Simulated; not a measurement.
# GaGeTe: how the settings move a single-point run

Question: which choices in the input matter for GaGeTe?

Program: an electronic-structure code. Level of theory: reference: DFT, PBEsol, plane waves, PAW. These are calculated values, not measurements.

1 further run of the same task is left out (it didn't finish).

### Step 1. The starting structure

It takes space group R-3m (No. 166, trigonal). Conventional cell: a = 4.054 Å, b = 4.054 Å, c = 35.004 Å, α = 90.00°, β = 90.00°, γ = 120.00°. Around Ga (site symmetry 3m) lie 1 Ge at 2.42 Å and 3 Te at 2.66 Å. Ge (site symmetry 3m) is surrounded by 1 Ga at 2.42 Å and 3 Ge at 2.47 Å. Around Te (site symmetry 3m) lie 3 Ga at 2.66 Å.

Coordinates:

```
CELL_PARAMETERS angstrom
2.02709 1.17034 11.66810
-2.02709 1.17034 11.66810
0.00000 -2.34068 11.66810
ATOMIC_POSITIONS crystal
Ga 0.25272 0.25272 0.25272
Ga 0.74728 0.74728 0.74728
Ge 0.32199 0.32199 0.32199
Ge 0.67801 0.67801 0.67801
Te 0.11653 0.11653 0.11653
Te 0.88347 0.88347 0.88347
```

### Step 2. The reference run

Input file input.yaml:

```yaml
crystal:
  lattice:
    - [2.0270886691, 1.1703401888, 11.6680980024]
    - [-2.0270886691, 1.1703401888, 11.6680980024]
    - [0.0, -2.3406803776, 11.6680980024]
  atoms:
    - { symbol: Ga, position: [0.2527232845, 0.2527232845, 0.2527232845] }
    - { symbol: Ga, position: [0.7472767155, 0.7472767155, 0.7472767155] }
    - { symbol: Ge, position: [0.3219938791, 0.3219938791, 0.3219938791] }
    - { symbol: Ge, position: [0.6780061209, 0.6780061209, 0.6780061209] }
    - { symbol: Te, position: [0.1165251797, 0.1165251797, 0.1165251797] }
    - { symbol: Te, position: [0.8834748203, 0.8834748203, 0.8834748203] }
kpoints:
  mp_grid: { grid: [6, 6, 6] }
hamiltonian:
  xc: pbesol
scf:
  occupations: { method: fixed }
  n_extra_bands: 5
output:
  forces: true
  stress: true
  eigenvalues: true
```

Started as:

```sh
$ dft run input.yaml --threads 4 --pin off --max-ram 4608MiB --backend cpu --events-out ev --progress --plain --runs-dir out
```

Excerpt of the output:

```text
[...]
Basis set: ecut = 420 eV, 3243 PW (Γ), FFT grids on a1−a3, a2−a3, a3, exchange–correlation on 60×60×160 points (8 copies of the dense FFT grid, shifted against one another)
[...]
k-points: 32 of 216
[...]
SCF iter   1: F=—  HF=-29797.650664 eV  |F-HF|=—  |Δ(HF+E_count)|=         —  Δρ=2.61e-3  dr2=1.73e-2  ethr=1.77e-3  ⟨swp⟩=5.1  Hψ=5030  notcnv=0  defer=87
preconditioner: auto → Resta (q_TF=auto, 2.445 Å⁻¹)  ε∞=3.7  [insulator: Δε(μ)=0.157 eV  Ē_g=11.928 eV  n_scr=44 (ndim 8)  ℏωp=19.5 eV  f_vac=0.086  ε∞_Penn≈3.7]
SCF iter   2: F=—  HF=-29797.642050 eV  |F-HF|=—  |Δ(HF+E_count)|=   8.61e-3  Δρ=1.42e-3  dr2=4.87e-3  ethr=2.01e-5  ⟨swp⟩=2.4  Hψ=2645  notcnv=0  defer=96
[...]
SCF iter   7: F=—  HF=-29797.641636 eV  |F-HF|=—  |Δ(HF+E_count)|=   4.54e-7  Δρ=9.76e-6  dr2=1.49e-7  ethr=9.09e-10  ⟨swp⟩=2.0  Hψ=2880  notcnv=0  defer=40
SCF iter   8: F=-29797.641636 eV  HF=-29797.641636 eV  |F-HF|=1.89e-8  |Δ(HF+E_count)|=   8.21e-9  Δρ=2.95e-6  dr2=1.44e-8  ethr=1.16e-10  ⟨swp⟩=11.4  Hψ=7113  notcnv=0
[...]
SCF converged after 8 iterations
Free energy (F): -29797.641636 eV
[...]
E sigma→0 (E₀):  -29797.641636 eV
Fermi energy:    7.785281 eV
[...]
  P = ⅓ Tr σ = 0.1484 GPa (1.484 kbar)
[...]
```

Run time: 7.8 s. Hardware: 4 threads of Arm Neoverse N1, shared host; peak memory 0.7 GiB.

### Step 3. Variant: occupations.method tetrahedron

input.yaml: that of step 2 with these lines changed.

```diff
@@ -17,3 +17,3 @@
 scf:
-  occupations: { method: fixed }
+  occupations: { method: tetrahedron }
   n_extra_bands: 5
```

Started as:

```sh
$ dft run input.yaml --threads 4 --pin off --max-ram 4608MiB --backend cpu --events-out ev --progress --plain --runs-dir out
```

The log of the run, cut to the lines that bear on the results:

```text
Warning: output.forces, output.stress, relax.cell or npt_langevin: where a Kohn–Sham band that disperses or a degenerate level is filled in part under the method tetrahedron, the forces or the stress that this run publishes need not agree with its energy (scf.occupations.method in the [...]
Warning: RAYON_NUM_THREADS=4 ignored (pool sized by the plan → 4); use --threads N
[...]
scf.n_extra_bands = 5 over 43 filled bands (N_el = 86.0): the run solves 48 bands
[...]
Pseudopotentials: kind: paw
Pseudopotential: Ga, paw, valence charge 13, recommended cutoff 420 eV (normal), Ga.paw
Pseudopotential: Ge, paw, valence charge 14, recommended cutoff 420 eV (normal), Ge.paw
Pseudopotential: Te, paw, valence charge 16, recommended cutoff 420 eV (normal), Te.paw
Functional definition: PBEsol
[...]
Crystal: 6 atoms, lattice volume = 166.087 Å³
Basis set: ecut = 420 eV, 3243 PW (Γ), FFT grids on a1−a3, a2−a3, a3, exchange–correlation on 60×60×160 points (8 copies of the dense FFT grid, shifted against one another)
Bands: 48, of which v1, the nominal top of the filled ones, is band 43 counted from 1 (42 counted from 0)
Symmetry: 12 space group operations
Space group: R-3m (ITA 166), of the structure as read, at distance tolerance 5.5e-5 Å
k-points: 32 of 216
[...]
SCF iter   1: F=—  HF=-29797.650614 eV  |F-HF|=—  |Δ(HF+E_count)|=         —  Δρ=2.59e-3  dr2=1.72e-2  ethr=1.77e-3  ⟨swp⟩=6.9  Hψ=6000  notcnv=0
[...]
SCF iter   7: F=-29797.641636 eV  HF=-29797.641636 eV  |F-HF|=3.57e-9  |Δ(HF+E_count)|=   5.27e-7  Δρ=7.22e-6  dr2=6.57e-8  ethr=1.16e-10  ⟨swp⟩=7.8  Hψ=7019  notcnv=0
[...]
SCF converged after 7 iterations
Stability not checked: this state was not tested for a lower state beside it, because cold or Methfessel-Paxton smearing, or corrected tetrahedra, fill the levels in a way that the test cannot read (fill_not_monotonic; see scf.lower_state_search)
Free energy (F): -29797.641636 eV
[...]
E sigma→0 (E₀):  -29797.641636 eV
Fermi energy:    7.785311 eV
[...]
--- Forces (eV/Å), atoms counted from 1 ---
  atom   1  Ga     0.00000000     0.00000000    -0.00833224
  atom   2  Ga     0.00000000    -0.00000000     0.00833224
  atom   3  Ge     0.00000000    -0.00000000     0.02857320
  atom   4  Ge     0.00000000     0.00000000    -0.02857320
  atom   5  Te     0.00000000     0.00000000     0.05527117
  atom   6  Te    -0.00000000    -0.00000000    -0.05527117
[...]
--- Stress (GPa, compression-positive) ---
        0.099065       0.000000       0.000000
        0.000000       0.099065      -0.000000
        0.000000      -0.000000       0.246816
  P = ⅓ Tr σ = 0.1483 GPa (1.483 kbar)
--- Band table (eV; the first three rows and the last of 32) ---
[...]
```

Wall time 7 s (4 threads of Arm Neoverse N1, shared host); peak memory 0.7 GiB.

The changed input (smearing) leaves the energy the same to the digits printed. Cost: 7 SCF cycles against 8.

### Step 4. Changed: ecutrho_ratio 8

input.yaml: that of step 2 with these lines changed.

```diff
@@ -19,2 +19,3 @@
   n_extra_bands: 5
+  max_iter: 55
 output:
@@ -23 +24,3 @@
   eigenvalues: true
+basis:
+  ecutrho_ratio: 8
```

Started as:

```sh
$ dft run input.yaml --threads 4 --pin off --max-ram 4608MiB --backend cpu --events-out ev --progress --plain --runs-dir out
```

The log of the run, cut to the lines that bear on the results:

```text
Warning: RAYON_NUM_THREADS=4 ignored (pool sized by the plan → 4); use --threads N
[...]
scf.n_extra_bands = 5 over 43 filled bands (N_el = 86.0): the run solves 48 bands
[...]
[... 5 set-up lines as earlier in the session ...]
[...]
Crystal: 6 atoms, lattice volume = 166.087 Å³
Basis set: ecut = 420 eV, 3243 PW (Γ), FFT grids on a1−a3, a2−a3, a3, exchange–correlation on 80×80×240 points (8 copies of the dense FFT grid, shifted against one another)
Bands: 48, of which v1, the nominal top of the filled ones, is band 43 counted from 1 (42 counted from 0)
[... 1 set-up line as earlier in the session ...]
[...]
SCF iter   8: F=-29797.641603 eV  HF=-29797.641603 eV  |F-HF|=1.85e-8  |Δ(HF+E_count)|=   8.20e-9  Δρ=2.95e-6  dr2=1.44e-8  ethr=1.16e-10  ⟨swp⟩=11.4  Hψ=7115  notcnv=0
[...]
SCF converged after 8 iterations
Free energy (F): -29797.641603 eV
[...]
E sigma→0 (E₀):  -29797.641603 eV
Fermi energy:    7.785281 eV
[...]
--- Forces (eV/Å), atoms counted from 1 ---
  atom   1  Ga    -0.00000000     0.00000000    -0.00833341
  atom   2  Ga     0.00000000    -0.00000000     0.00833341
  atom   3  Ge     0.00000000    -0.00000000     0.02862290
  atom   4  Ge     0.00000000     0.00000000    -0.02862290
  atom   5  Te     0.00000000     0.00000000     0.05531135
  atom   6  Te    -0.00000000    -0.00000000    -0.05531135
[...]
--- Stress (GPa, compression-positive) ---
        0.099173       0.000000       0.000000
        0.000000       0.099173      -0.000000
        0.000000      -0.000000       0.246933
  P = ⅓ Tr σ = 0.1484 GPa (1.484 kbar)
--- Band table (eV; the first three rows and the last of 32) ---
[...]
```

It took 7.5 s on 4 threads of Arm Neoverse N1, shared host; peak memory 0.82 GiB.

Changing the numerical grids leaves the energy as it was (0.0 meV/atom).

### Step 5. Variant: occupations.method methfessel_paxton, occupations.width 0.05

input.yaml: that of step 2 with these lines changed.

```diff
@@ -17,3 +17,3 @@
 scf:
-  occupations: { method: fixed }
+  occupations: { method: methfessel_paxton, width: 0.05 }
   n_extra_bands: 5
```

Started as:

```sh
$ dft run input.yaml --threads 4 --pin off --max-ram 4608MiB --backend cpu --events-out ev --progress --plain --runs-dir out
```

The log of the run, cut to the lines that bear on the results:

```text
Warning: RAYON_NUM_THREADS=4 ignored (pool sized by the plan → 4); use --threads N
[...]
scf.n_extra_bands = 5 over 43 filled bands (N_el = 86.0): the run solves 48 bands
[...]
[... 5 set-up lines as earlier in the session ...]
[...]
Crystal: 6 atoms, lattice volume = 166.087 Å³
Basis set: ecut = 420 eV, 3243 PW (Γ), FFT grids on a1−a3, a2−a3, a3, exchange–correlation on 60×60×160 points (8 copies of the dense FFT grid, shifted against one another)
Bands: 48, of which v1, the nominal top of the filled ones, is band 43 counted from 1 (42 counted from 0)
[... 1 set-up line as earlier in the session ...]
[...]
Free energy (F): -29797.641614 eV
[...]
E sigma→0 (E₀):  -29797.641628 eV
Entropy (-TS):   0.000056 eV (0.009 meV/atom)
Fermi energy:    7.841034 eV
Step filling:    the computed levels leave a gap of 0.1113 eV = 2.2 smearing widths at the electron count; against every level under it full and every level over it empty, smearing changes F+E_penalty+E_count by +0.022 meV and its σ→0 estimate by +7.67e-3 meV
[...]
--- Forces (eV/Å), atoms counted from 1 ---
  atom   1  Ga     0.00000000     0.00000000    -0.00815341
  atom   2  Ga     0.00000000    -0.00000000     0.00815341
  atom   3  Ge     0.00000000    -0.00000000     0.02744073
  atom   4  Ge     0.00000000     0.00000000    -0.02744073
  atom   5  Te     0.00000000     0.00000000     0.05521481
  atom   6  Te    -0.00000000    -0.00000000    -0.05521481
[...]
--- Stress (GPa, compression-positive) ---
        0.096493       0.000000       0.000000
        0.000000       0.096493      -0.000000
        0.000000      -0.000000       0.248240
  P = ⅓ Tr σ = 0.1471 GPa (1.471 kbar)
--- Band table (eV; the first three rows and the last of 32) ---
[...]
```

Wall time 7 s (4 threads of Arm Neoverse N1, shared host); peak memory 0.7 GiB.

Changing the smearing leaves the energy as it was (0.0 meV/atom). Cost: 7 SCF cycles against 8.

### Step 6. Variant: symmetry.detect false

input.yaml: that of step 2 with these lines changed.

```diff
@@ -12,2 +12,3 @@
     - { symbol: Te, position: [0.8834748203, 0.8834748203, 0.8834748203] }
+  symmetry: { detect: false }
 kpoints:
```

Started as:

```sh
$ dft run input.yaml --threads 4 --pin off --max-ram 4608MiB --backend cpu --events-out ev --progress --plain --runs-dir out
```

The log of the run, cut to the lines that bear on the results:

```text
Warning: RAYON_NUM_THREADS=4 ignored (pool sized by the plan → 4); use --threads N
[...]
scf.n_extra_bands = 5 over 43 filled bands (N_el = 86.0): the run solves 48 bands
[...]
[... 5 set-up lines as earlier in the session ...]
[...]
Crystal: 6 atoms, lattice volume = 166.087 Å³
Basis set: ecut = 420 eV, 3243 PW (Γ), FFT grids on a1−a3, a2−a3, a3, exchange–correlation on 60×60×160 points (8 copies of the dense FFT grid, shifted against one another)
Bands: 48, of which v1, the nominal top of the filled ones, is band 43 counted from 1 (42 counted from 0)
Symmetry: 1 space group operations
k-points: 112 of 216 (time reversal used)
[...]
SCF iter   8: F=-29797.641636 eV  HF=-29797.641636 eV  |F-HF|=1.71e-8  |Δ(HF+E_count)|=   8.30e-9  Δρ=2.94e-6  dr2=1.44e-8  ethr=1.16e-10  ⟨swp⟩=11.4  Hψ=24943  notcnv=0
[...]
SCF converged after 8 iterations
Free energy (F): -29797.641636 eV
[...]
E sigma→0 (E₀):  -29797.641636 eV
Fermi energy:    7.785280 eV
[...]
--- Forces (eV/Å), atoms counted from 1 ---
  atom   1  Ga    -0.00000000    -0.00000001    -0.00833000
  atom   2  Ga    -0.00000001     0.00000001     0.00832971
  atom   3  Ge    -0.00000001    -0.00000001     0.02861865
  atom   4  Ge    -0.00000001    -0.00000001    -0.02861844
  atom   5  Te    -0.00000001    -0.00000002     0.05531128
  atom   6  Te     0.00000000     0.00000003    -0.05531064
[...]
--- Stress (GPa, compression-positive) ---
        0.099167       0.000000       0.000000
        0.000000       0.099167      -0.000000
        0.000000      -0.000000       0.246950
  P = ⅓ Tr σ = 0.1484 GPa (1.484 kbar)
--- Band table (eV; the first three rows and the last of 112) ---
[...]
```

It took 42 s on 4 threads of Arm Neoverse N1, shared host; peak memory 0.99 GiB.

Energy and cycle count are those of the reference, so the change (use of symmetry) left the result and the number of cycles as they were. Cost: 42 s against 7.8 s.

### Step 7. All runs together

```
                                                            run     ending       energy change  pressure (GPa)  gap (eV)  force (eV/Å)  cycles   time
                                                      reference  converged                   0             0.1      0.11          0.06       8  7.8 s
                              1: occupations.method tetrahedron  converged  0.0 meV/atom (σ→0)             0.1      0.11          0.06       7    7 s
                                             2: ecutrho_ratio 8  converged        0.0 meV/atom             0.1      0.11          0.06       8  7.5 s
3: occupations.method methfessel_paxton, occupations.width 0.05  converged  0.0 meV/atom (σ→0)             0.1      0.11          0.06       7    7 s
                                       4: symmetry.detect false  converged        0.0 meV/atom             0.1      0.11          0.06       8   42 s
```

Residual by cycle in the longest SCF loop of each run; runs are numbered as in the table. The quantity is the density residual dr2, in eV.

```
cycle  reference    run 1    run 2    run 3    run 4
    1     0.0173   0.0172   0.0173   0.0172   0.0173
    2    0.00487  0.00491  0.00487  0.00492  0.00487
    3     3.6e-4   3.7e-4   3.6e-4   3.8e-4   3.6e-4
    4     1.4e-4   1.5e-4   1.4e-4   1.5e-4   1.4e-4
    5     1.1e-5   1.2e-5   1.1e-5   1.2e-5   1.2e-5
    6     7.8e-7   6.7e-7   7.8e-7   6.7e-7   7.6e-7
    7     1.5e-7   6.6e-8   1.5e-7   5.7e-8   1.4e-7
    8     1.4e-8        -   1.4e-8        -   1.4e-8
```

Of the converged runs whose energies compare with the reference's, none moves it noticeably. Of the variants the dearest is «symmetry.detect false» (42 s), the cheapest «occupations.method methfessel_paxton, occupations.width 0.05» (7 s), on a shared host. The gap of the reference lacks spin-orbit coupling, though the cell holds Te.
